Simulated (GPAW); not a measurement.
# HfC (Fm-3m) in GPAW: notebook

One crystal, HfC, is run at these levels: PBEsol+D3(BJ), PBEsol+D4, RPBE+D3(BJ), RPBE+D4; tasks: relaxation of cell and atoms.

Program: GPAW 26.7.0. These are calculated values, not measurements. Logs are shortened: lines on timing, memory, paths and dates and some standing lists are left out, and cuts for length are marked. The log counts tension as positive stress, the text compression.

## Step 1: The crystal as given

Symmetry: Fm-3m, No. 225, cubic system. The conventional cell has a = 4.650 Å, b = 4.650 Å, c = 4.650 Å, α = 90.00°, β = 90.00°, γ = 90.00°. Hf (site symmetry m-3m) is surrounded by 6 C at 2.33 Å. C (site symmetry m-3m) has 6 Hf at 2.33 Å as nearest neighbours.

## Step 2: Relaxation of cell and atoms, PBEsol+D3(BJ)

The input, run.py:

```python
from ase.calculators.mixing import SumCalculator
from ase.filters import FrechetCellFilter
from ase.io import read, write
from ase.optimize import BFGS
from dftd3.ase import DFTD3
from gpaw import GPAW, PW, setup_paths

setup_paths.insert(0, '.')

atoms = read('HfC.xyz')

calc = GPAW(mode=PW(800),
            xc='PBEsol',
            kpts={'size': (10, 10, 10), 'gamma': True},
            occupations={'name': 'fermi-dirac', 'width': 0.05},
            nbands=18,
            convergence={'density': 1e-05, 'forces': 0.0001},
            maxiter=150,
            txt='gpaw.txt')
atoms.calc = SumCalculator([calc, DFTD3(method='pbesol', damping='d3bj')])
opt = BFGS(FrechetCellFilter(atoms), trajectory='relax.traj', logfile='-')
done = opt.run(fmax=0.02, steps=60)
calc.write('gs.gpw')
write('result.traj', atoms)
print('Converged:', done)
print('Cell:', atoms.cell.cellpar().round(4))
print('Volume:', round(atoms.get_volume(), 4))
print(atoms.get_scaled_positions().round(5))
```

The input, HfC.xyz:

```xyz
2
Lattice="0.0000000000 2.3250000000 2.3250000000 2.3250000000 0.0000000000 2.3250000000 2.3250000000 2.3250000000 0.0000000000" Properties=species:S:1:pos:R:3 pbc="T T T"
Hf     2.3250000000      2.3250000000      2.3250000000
C      0.0000000000      0.0000000000      0.0000000000
```

Potentials or basis: PAW data sets generated in the run's folder for this functional, pw.

Started as:

```
gpaw-setup -f PBEsol C Hf
OMP_NUM_THREADS=1 python run.py
```

gpaw.txt:

```text
__  _  _
 | _ |_)|_||  |
 |__||  | ||/\| - 26.7.0

Input parameters:
  mode=PW(ecut=800.0),
  convergence={'density': 1e-05, 'forces': 0.0001},
  kpts=MonkhorstPack(size=(10, 10, 10), gamma=True),
  maxiter=150,
  nbands=18,
  occupations=Occupations(name='fermi-dirac', width=0.05),
  xc=XC(name='PBEsol')

Diagonalizing LCAO Hamiltonian
Converting LCAO to pw mode

               Hf

       C

Atoms  # Å, Bohr magnetons
|   | symbol |        x |        y |        z |    initial magnetic moments |
|---|--------|----------|----------|----------|-----------------------------|
| 0 |     Hf | 2.325000 | 2.325000 | 2.325000 | ( 0.0000,  0.0000,  0.0000) |
| 1 |      C | 0.000000 | 0.000000 | 0.000000 | ( 0.0000,  0.0000,  0.0000) |

Unit cell  # Å
| periodic |        x |        y |        z |  lengths |    angles |
|----------|----------|----------|----------|----------|-----------|
|      yes | 0.000000 | 2.325000 | 2.325000 | 3.288047 | 60.000000 |
|      yes | 2.325000 | 0.000000 | 2.325000 | 3.288047 | 60.000000 |
|      yes | 2.325000 | 2.325000 | 0.000000 | 3.288047 | 60.000000 |

Number of symmetries: 48
Symmetry operations  # r_c * U_cc + t_c -> r_c
|    | kind |            matrix            |
|----|------|------------------------------|
|  0 |  σ   |  1, 0, 0,  1, 0,-1,  1,-1, 0 |
|  1 |  C2  |  1, 0, 0,  1,-1, 0,  1, 0,-1 |
|  2 |  E   |  1, 0, 0,  0, 1, 0,  0, 0, 1 |
|  3 |  σ   |  1, 0, 0,  0, 0, 1,  0, 1, 0 |
|  4 |  C4  |  1, 0,-1,  1, 0, 0,  1,-1, 0 |
|  5 |  S6  |  1, 0,-1,  1,-1, 0,  1, 0, 0 |
|  6 |  σ   |  1, 0,-1,  0, 1,-1,  0, 0,-1 |
|  7 |  C3  |  1, 0,-1,  0, 0,-1,  0, 1,-1 |
|  8 |  S6  |  1,-1, 0,  1, 0, 0,  1, 0,-1 |
[... 173 lines left out ...]
SCF iterations
|iter     | |      energy | eigst |  dens |force |
|---------|-|-------------|-------|-------|------|
|iter:   1| |  -21.473770 | -0.35 |       |      |
|iter:   2| |  -20.921345 | -2.58 | -0.82 |      |
|iter:   3| |  -19.679130 | -1.55 | -0.89 |      |
|iter:   4| |  -19.689045 | -3.16 | -1.62 |      |
|iter:   5| |  -19.697109 | -3.19 | -1.84 |      |
|iter:   6| |  -19.697047 | -5.22 | -3.01 |      |
|iter:   7| |  -19.697049c| -6.62 | -3.64 |      |
|iter:   8| |  -19.697049c| -7.72c| -4.18 |      |
|iter:   9| |  -19.697049c| -9.31c| -5.38c|      |
|iter:  10| |  -19.697049c|-10.32c| -5.88c|-24.28c|

Converged in 10 steps
Energy contributions relative to reference atoms: (reference = -410785.337283)

Energy contributions:
  Kinetic:          17.387397
  Coulomb:         -18.362567
  Zero:             -0.398534
  External:          0.000000
  Xc:              -18.321958
  Entropy:          -0.002773
  Spinorbit:         0.000000
  ----------------------------
  Free energy:     -19.698436
  Extrapolated:    -19.697049
[... 26 lines left out ...]
Stress tensor  # eV/Ang^3
|         x |         y |         z |
|-----------|-----------|-----------|
|  0.033165 | -0.000000 | -0.000000 |
| -0.000000 |  0.033165 | -0.000000 |
| -0.000000 | -0.000000 |  0.033165 |

Forces  # eV/Ang
|       x |       y |        z |
|---------|---------|----------|
| 0.00000 | 0.00000 | -0.00000 |  # Hf   0
| 0.00000 | 0.00000 |  0.00000 |  # C    1

Interpolating wave functions to new cell

               Hf

       C

Atoms  # Å, Bohr magnetons
|   | symbol |        x |        y |         z |    initial magnetic moments |
|---|--------|----------|----------|-----------|-----------------------------|
| 0 |     Hf | 2.312008 | 2.312008 |  2.312008 | ( 0.0000,  0.0000,  0.0000) |
| 1 |      C | 0.000000 | 0.000000 | -0.000000 | ( 0.0000,  0.0000,  0.0000) |

Unit cell  # Å
| periodic |        x |         y |        z |  lengths |    angles |
|----------|----------|-----------|----------|----------|-----------|
|      yes | 0.000000 |  2.312008 | 2.312008 | 3.269673 | 60.000000 |
|      yes | 2.312008 | -0.000000 | 2.312008 | 3.269673 | 60.000000 |
|      yes | 2.312008 |  2.312008 | 0.000000 | 3.269673 | 60.000000 |

Number of symmetries: 48
Symmetry operations  # r_c * U_cc + t_c -> r_c
|    | kind |            matrix            |
|----|------|------------------------------|
|  0 |  σ   |  1, 0, 0,  1, 0,-1,  1,-1, 0 |
|  1 |  C2  |  1, 0, 0,  1,-1, 0,  1, 0,-1 |
|  2 |  E   |  1, 0, 0,  0, 1, 0,  0, 0, 1 |
|  3 |  σ   |  1, 0, 0,  0, 0, 1,  0, 1, 0 |
|  4 |  C4  |  1, 0,-1,  1, 0, 0,  1,-1, 0 |
|  5 |  S6  |  1, 0,-1,  1,-1, 0,  1, 0, 0 |
|  6 |  σ   |  1, 0,-1,  0, 1,-1,  0, 0,-1 |
|  7 |  C3  |  1, 0,-1,  0, 0,-1,  0, 1,-1 |
|  8 |  S6  |  1,-1, 0,  1, 0, 0,  1, 0,-1 |
[... 243 lines left out ...]
       C

Atoms  # Å, Bohr magnetons
|   | symbol |         x |         y |         z |    initial magnetic moments |
|---|--------|-----------|-----------|-----------|-----------------------------|
| 0 |     Hf |  2.292575 |  2.292575 |  2.292575 | ( 0.0000,  0.0000,  0.0000) |
| 1 |      C | -0.000000 | -0.000000 | -0.000000 | ( 0.0000,  0.0000,  0.0000) |

Unit cell  # Å
| periodic |         x |         y |         z |  lengths |    angles |
|----------|-----------|-----------|-----------|----------|-----------|
|      yes | -0.000000 |  2.292575 |  2.292575 | 3.242190 | 60.000000 |
|      yes |  2.292575 | -0.000000 |  2.292575 | 3.242190 | 60.000000 |
|      yes |  2.292575 |  2.292575 | -0.000000 | 3.242190 | 60.000000 |

Number of symmetries: 48
Symmetry operations  # r_c * U_cc + t_c -> r_c
|    | kind |            matrix            |
|----|------|------------------------------|
|  0 |  σ   |  1, 0, 0,  1, 0,-1,  1,-1, 0 |
|  1 |  C2  |  1, 0, 0,  1,-1, 0,  1, 0,-1 |
|  2 |  E   |  1, 0, 0,  0, 1, 0,  0, 0, 1 |
|  3 |  σ   |  1, 0, 0,  0, 0, 1,  0, 1, 0 |
|  4 |  C4  |  1, 0,-1,  1, 0, 0,  1,-1, 0 |
|  5 |  S6  |  1, 0,-1,  1,-1, 0,  1, 0, 0 |
|  6 |  σ   |  1, 0,-1,  0, 1,-1,  0, 0,-1 |
|  7 |  C3  |  1, 0,-1,  0, 0,-1,  0, 1,-1 |
|  8 |  S6  |  1,-1, 0,  1, 0, 0,  1, 0,-1 |
[... 243 lines left out ...]
       C

Atoms  # Å, Bohr magnetons
|   | symbol |        x |         y |         z |    initial magnetic moments |
|---|--------|----------|-----------|-----------|-----------------------------|
| 0 |     Hf | 2.293390 |  2.293390 |  2.293390 | ( 0.0000,  0.0000,  0.0000) |
| 1 |      C | 0.000000 | -0.000000 | -0.000000 | ( 0.0000,  0.0000,  0.0000) |

Unit cell  # Å
| periodic |         x |         y |         z |  lengths |    angles |
|----------|-----------|-----------|-----------|----------|-----------|
|      yes | -0.000000 |  2.293390 |  2.293390 | 3.243344 | 60.000000 |
|      yes |  2.293390 | -0.000000 |  2.293390 | 3.243344 | 60.000000 |
|      yes |  2.293390 |  2.293390 | -0.000000 | 3.243344 | 60.000000 |

Number of symmetries: 48
Symmetry operations  # r_c * U_cc + t_c -> r_c
|    | kind |            matrix            |
|----|------|------------------------------|
|  0 |  σ   |  1, 0, 0,  1, 0,-1,  1,-1, 0 |
|  1 |  C2  |  1, 0, 0,  1,-1, 0,  1, 0,-1 |
|  2 |  E   |  1, 0, 0,  0, 1, 0,  0, 0, 1 |
|  3 |  σ   |  1, 0, 0,  0, 0, 1,  0, 1, 0 |
|  4 |  C4  |  1, 0,-1,  1, 0, 0,  1,-1, 0 |
|  5 |  S6  |  1, 0,-1,  1,-1, 0,  1, 0, 0 |
|  6 |  σ   |  1, 0,-1,  0, 1,-1,  0, 0,-1 |
|  7 |  C3  |  1, 0,-1,  0, 0,-1,  0, 1,-1 |
|  8 |  S6  |  1,-1, 0,  1, 0, 0,  1, 0,-1 |
[... 231 lines left out ...]
Forces  # eV/Ang
|        x |        y |        z |
|----------|----------|----------|
| -0.00000 | -0.00000 | -0.00000 |  # Hf   0
| -0.00000 |  0.00000 |  0.00000 |  # C    1

# Writing to gs.gpw (mode='')
```

It took 89 s on 1 thread of Arm Neoverse V1, shared host; peak memory 0.23 GiB.

Results:

```yaml
Free_energy: -20.4584 eV
Relaxed_volume: 12.06 Å³/atom
Relaxed_cell: a = 3.243 Å, b = 3.243 Å, c = 3.243 Å, α = 60.00°, β = 60.00°, γ = 60.00°
Space_group_after_relaxing_to_0.05_Å: Fm-3m (No. 225)
Energy_gained_by_relaxing: 15.7 meV/atom
Ionic_steps: 4
Pressure_after_relaxing: 0.0 GPa
Band_gap_on_the_k_mesh: none (metal or under the smearing width)
Dispersion_energy_per_atom: -0.380 eV
```

Step by step:
```csv
step,energy change (eV),largest force (eV/Å),pressure (GPa),volume (Å³)
1,0.0000,0.0000,-10.00,25.14
2,-0.0207,0.0000,-6.11,24.72
3,-0.0314,0.0000,0.28,24.10
4,-0.0315,0.0000,-0.01,24.12
```

Final structure:
```yaml
crystal:
  lattice:
    - [0.00000, 2.29339, 2.29339]
    - [2.29339, 0.00000, 2.29339]
    - [2.29339, 2.29339, 0.00000]
  atoms:
    - { symbol: Hf, position: [0.50000, 0.50000, 0.50000] }
    - { symbol: C, position: [0.00000, 0.00000, 0.00000] }
```

Caveat: the real-space grid changes only in steps as the cell moves; pairwise dispersion overbinds metals, which lowers pressure and volume. The run has no spin-orbit coupling, so splittings on Hf are missing.

## Step 3: Relaxation of cell and atoms, PBEsol+D4

Edit run.py of step 2 so:

```diff
@@ -3,4 +3,4 @@
 from ase.io import read, write
-from ase.optimize import BFGS
-from dftd3.ase import DFTD3
+from ase.optimize import FIRE
+from dftd4.ase import DFTD4
 from gpaw import GPAW, PW, setup_paths
@@ -19,5 +19,5 @@
             txt='gpaw.txt')
-atoms.calc = SumCalculator([calc, DFTD3(method='pbesol', damping='d3bj')])
-opt = BFGS(FrechetCellFilter(atoms), trajectory='relax.traj', logfile='-')
-done = opt.run(fmax=0.02, steps=60)
+atoms.calc = SumCalculator([calc, DFTD4(method='pbesol')])
+opt = FIRE(FrechetCellFilter(atoms), trajectory='relax.traj', logfile='-')
+done = opt.run(fmax=0.01, steps=40)
 calc.write('gs.gpw')
```

HfC.xyz is that of step 2.

Potentials or basis: PAW data sets generated in the run's folder for this functional, pw.

Started as:

```
gpaw-setup -f PBEsol C Hf
OMP_NUM_THREADS=1 python run.py
```

Wall time 12 min (1 thread of Arm Neoverse V1, shared host); peak memory 0.36 GiB.

It converged, with:

```
Free energy                            : -20.0024 eV
Relaxed volume                         : 12.20 Å³/atom
Relaxed cell                           : a = 3.256 Å, b = 3.256 Å, c = 3.256 Å, α = 60.00°, β = 60.00°, γ = 60.00°
Space group after relaxing (to 0.05 Å) : Fm-3m (No. 225)
Energy gained by relaxing              : 8.1 meV/atom
Ionic steps                            : 19
Pressure after relaxing                : -0.1 GPa
Band gap on the k mesh                 : none (metal or under the smearing width)
Dispersion energy per atom             : -0.148 eV
```

Step by step:
| step | energy change (eV) | largest force (eV/Å) | pressure (GPa) | volume (Å³) |
| --- | --- | --- | --- | --- |
| 1 | 0.0000 | 0.0000 | -7.25 | 25.14 |
| 2 | -0.0081 | 0.0000 | -5.27 | 24.92 |
| 3 | -0.0156 | 0.0000 | -1.69 | 24.56 |
| 4 | -0.0140 | 0.0000 | 2.62 | 24.15 |
| 5 | -0.0143 | 0.0000 | 2.42 | 24.17 |
| 6 | -0.0148 | 0.0000 | 2.04 | 24.21 |
| 7 | -0.0155 | 0.0000 | 1.51 | 24.26 |
| 8 | -0.0160 | 0.0000 | 0.87 | 24.31 |
| 9 | -0.0163 | 0.0000 | 0.18 | 24.38 |
| 10 | -0.0163 | 0.0000 | -0.53 | 24.45 |
| 11 | -0.0163 | 0.0000 | -0.52 | 24.45 |
| 12 | -0.0163 | 0.0000 | -0.50 | 24.44 |
| 13 | -0.0163 | 0.0000 | -0.47 | 24.44 |
| 14 | -0.0163 | 0.0000 | -0.43 | 24.44 |
| 15 | -0.0163 | 0.0000 | -0.39 | 24.43 |
| 16 | -0.0163 | 0.0000 | -0.34 | 24.43 |
| 17 | -0.0163 | 0.0000 | -0.28 | 24.42 |
| 18 | -0.0163 | 0.0000 | -0.21 | 24.42 |
| 19 | -0.0163 | 0.0000 | -0.13 | 24.41 |

Final structure:
```
Hf C
1.0
     0.00000    2.30233    2.30233
     2.30233    0.00000    2.30233
     2.30233    2.30233    0.00000
Hf C
1 1
Direct
  0.50000 0.50000 0.50000
  0.00000 0.00000 0.00000
```

Levels at points of the mesh, in eV from the Fermi level:
```tsv
k point	band 4	band 5	band 6	band 7	band 8	band 9	band 10	band 11	band 12	band 13
(0.00, 0.00, 0.00)	-29.44	-12.45	1.04	1.04	1.04	1.32	1.32	1.32	3.42	3.42
(0.50, 0.00, 0.00)	-29.51	-8.50	-6.32	-3.12	-3.12	5.41	5.41	5.91	6.67	11.73
(0.50, 0.50, 0.00)	-29.70	-10.52	-2.61	-1.96	-0.07	-0.07	5.42	6.89	6.89	8.76
(0.50, 0.50, 0.50)	-29.51	-8.50	-6.32	-3.12	-3.12	5.41	5.41	5.91	6.67	11.73
```

Caveat: the real-space grid changes only in steps as the cell moves; pairwise dispersion overbinds metals, which lowers pressure and volume.

## Step 4: Relaxation of cell and atoms, RPBE+D3(BJ), target pressure -1 GPa, at which the enthalpy is minimised

The input, run.py:

```python
from ase import Atoms
from ase.calculators.mixing import SumCalculator
from ase.filters import FrechetCellFilter
from ase.io import write
from ase.optimize import BFGS
from ase.units import GPa
from dftd3.ase import DFTD3
from gpaw import GPAW, PW

atoms = Atoms(['Hf', 'C'],
              cell=[[0.0, 2.325, 2.325],
                    [2.325, 0.0, 2.325],
                    [2.325, 2.325, 0.0]],
              scaled_positions=[[0.5, 0.5, 0.5],
                                [0.0, 0.0, 0.0]],
              pbc=True)

calc = GPAW(mode=PW(800),
            xc='RPBE',
            kpts={'size': (10, 10, 10), 'gamma': True},
            occupations={'name': 'fermi-dirac', 'width': 0.05},
            nbands=18,
            convergence={'density': 1e-05, 'forces': 0.0001},
            maxiter=150,
            txt='gpaw.txt')
atoms.calc = SumCalculator([calc, DFTD3(method='rpbe', damping='d3bj')])
opt = BFGS(FrechetCellFilter(atoms, scalar_pressure=-1 * GPa), trajectory='relax.traj', logfile='-')
done = opt.run(fmax=0.05, steps=40)
calc.write('gs.gpw')
write('result.traj', atoms)
print('Converged:', done)
print('Cell:', atoms.cell.cellpar().round(4))
print('Volume:', round(atoms.get_volume(), 4))
print(atoms.get_scaled_positions().round(5))
```

Potentials or basis: the program's PAW data sets (release 1.2.1) made for this functional, pw.

Started as:

```
OMP_NUM_THREADS=1 python run.py
```

It took 84 s on 1 thread of Arm Neoverse V1, shared host; peak memory 0.24 GiB.

It converged, with:

| Item | Value |
| --- | --- |
| Free energy | -22.4736 eV |
| Relaxed volume | 11.41 Å³/atom |
| Relaxed cell | a = 3.184 Å, b = 3.184 Å, c = 3.184 Å, α = 60.00°, β = 60.00°, γ = 60.00° |
| Space group after relaxing (to 0.05 Å) | Fm-3m (No. 225) |
| Energy change on relaxing (the enthalpy is what falls) | -103.2 meV/atom |
| Ionic steps | 4 |
| Pressure after relaxing | -1.1 GPa |
| Band gap on the k mesh | none (metal or under the smearing width) |
| Dispersion energy per atom | -2.541 eV |

The path:
```tsv
step	energy change (eV)	largest force (eV/Å)	pressure (GPa)	volume (Å³)
1	0.0000	0.0000	-25.75	25.14
2	-0.1346	0.0000	-16.36	24.11
3	-0.2064	0.0000	0.74	22.68
4	-0.2065	0.0000	-1.09	22.81
```

Final structure:
```
Hf C
1.0
     0.00000    2.25109    2.25109
     2.25109    0.00000    2.25109
     2.25109    2.25109    0.00000
Hf C
1 1
Direct
  0.50000 0.50000 0.50000
  0.00000 0.00000 0.00000
```

Levels at points of the mesh, in eV from the Fermi level:
```
           k point  band 5  band 6  band 7  band 8  band 9  band 10  band 11  band 12
(0.00, 0.00, 0.00)  -12.85    1.06    1.06    1.06    1.40     1.40     1.40     3.67
(0.50, 0.50, 0.00)  -10.96   -2.53   -2.14   -0.01   -0.01     5.86     7.51     7.51
(0.50, 0.50, 0.50)   -8.56   -6.60   -3.36   -3.36    5.88     5.88     6.42     7.04
```

Caveat: the real-space grid changes only in steps as the cell moves; pairwise dispersion overbinds metals, which lowers pressure and volume. The run has no spin-orbit coupling, so splittings on Hf are missing.

[end of part 1 of 2]
